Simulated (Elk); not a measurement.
## Momentum density of Mg (Fm-3m)

```xyz
1
Lattice="0.0000 2.2443 2.2443 2.2443 0.0000 2.2443 2.2443 2.2443 0.0000" Properties=species:S:1:pos:R:3 pbc="T T T"
Mg    0.0000    0.0000    0.0000
```

The conventional cell has a = 4.489 Å, b = 4.489 Å, c = 4.489 Å, α = 90.00°, β = 90.00°, γ = 90.00°. Mg (atom 1) has 12 Mg at 3.17 Å as nearest neighbours.

Computed, not measured; unless marked otherwise by PBEsol, all-electron APW+lo in Elk 11.2.3 with local patches, scalar-relativistic. k mesh 10×10×10, Fermi-Dirac smearing of 0.054 eV, RKmax 7.5. Cell and positions are as listed in the database, not relaxed. This phase needn't be the one found at ambient conditions.

The momentum density of the 10 electrons in bands (cores left out) is summed up to 8 bohr⁻¹ and integrated over planes: J(p) = ∬ ρ(p) d²p⊥, in electrons a cell per bohr⁻¹, impulse approximation, no correlation correction.

Question: What are the directional profiles (Cartesian directions)?

Answer: 

```
p (bohr⁻¹)  J[100]  J[110]  J[111]
      0.00   3.754   3.761   3.725
      0.25   3.578   3.497   3.494
      0.50   2.744   2.793   2.800
      0.75   1.771   1.714   1.720
      1.00   1.541   1.544   1.538
      1.25   1.358   1.363   1.356
      1.50   1.164   1.166   1.165
      1.75   0.986   0.974   0.983
      2.00   0.817   0.814   0.815
      2.25   0.668   0.674   0.670
      2.50   0.548   0.550   0.546
      2.75   0.444   0.442   0.443
      3.00   0.358   0.357   0.359
      3.25   0.292   0.291   0.291
      3.50   0.237   0.238   0.236
      3.75   0.192   0.193   0.192
      4.00   0.157   0.155   0.156
```

Question: How many electrons have |p| along the first direction under 4 bohr⁻¹?

Answer: Twice the area under J[100] is 9.33 (the cutoff trims the planes, and the coarse grid in p adds an error of a per cent or so) of 10; the rest lies at higher momentum, in the tails that orthogonality to the cores and any tightly bound shells give, or beyond the cutoff.

Keep in mind: this read-out of Elk was held against a second program or published values on a few crystals only; momentum cutoff trims the tails of tight shells; anisotropy of a metal carries mesh noise.

Run time: the Elk run behind this needed 33 s of wall time on one thread of Intel Xeon Platinum 8488C (Sapphire Rapids). Command: `OMP_NUM_THREADS=1 elk`. The host was shared, so the time is rough.
